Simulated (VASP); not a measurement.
Write the native input for VASP 6.6.1 that does the following.

| Quantity | Value |
| --- | --- |
| Task | core levels |
| Functional | vdW-DF |
| Potentials or basis | VASP PAW PBE potentials, release 64 (Ni, Ti_sv) |
| Cutoff | 520 eV |
| k mesh | 9 × 9 × 9 |
| Occupations | tetrahedron |
| Spin | collinear spin, antiferromagnetic start |
| Starting moments | [1.0, -1.0] μB |
| Further INCAR settings | ALGO = Normal; EDIFF = 1e-06 |

The structure of TiNi lies in POSCAR:

```
TiNi
2.9881
    0.999988665038      0.000000000000      0.000000000000
    0.000000000000      0.999988665038      0.000000000000
    0.000000000000      0.000000000000      0.999988665038
Ni Ti
1 1
Direct
    0.0000000000      0.0000000000      0.0000000000
    0.5000000000      0.5000000000      0.5000000000
```

The cell comes from a database or a generator and needn't be the stable form of this composition.

The input as run:

INCAR

```
AGGAC = 0.0
ALGO = Normal
EDIFF = 1E-6
ENCUT = 520
GGA = RE
ICORELEVEL = 1
ISIF = 2
ISMEAR = -5
ISPIN = 2
LASPH = T
LCHARG = F
LMAXMIX = 4
LORBIT = 11
LREAL = F
LUSE_VDW = T
LWAVE = F
MAGMOM = 1 -1
NELM = 100
PREC = Accurate
SIGMA = 0.05
```

KPOINTS

```
k-points
0
Gamma
  9 9 9
```

Potentials or basis: VASP PAW PBE potentials, release 64 (Ni, Ti_sv).

Run with:

```sh
$ cat potpaw_PBE.64/Ni/POTCAR potpaw_PBE.64/Ti_sv/POTCAR > POTCAR
$ mpirun -np 1 vasp_std > vasp.out
```

Results of the run:

The pressure is 8.9 GPa. The band gap on the k mesh is none (metal or under the smearing width) and the net moment is 0.00 μB per cell. The valence electrons inside the program's atomic spheres are Ni 9.41; Ti 10.29.

Caveat: the PAW data sets were made with another functional, which shifts forces and pressure a little; tetrahedron occupations give inexact forces and stress in metals.

Run time: 31 s on 1 thread of Intel(R) Xeon(R) 6975P-C (Granite Rapids) (shared host), peak memory 0.29 GiB.
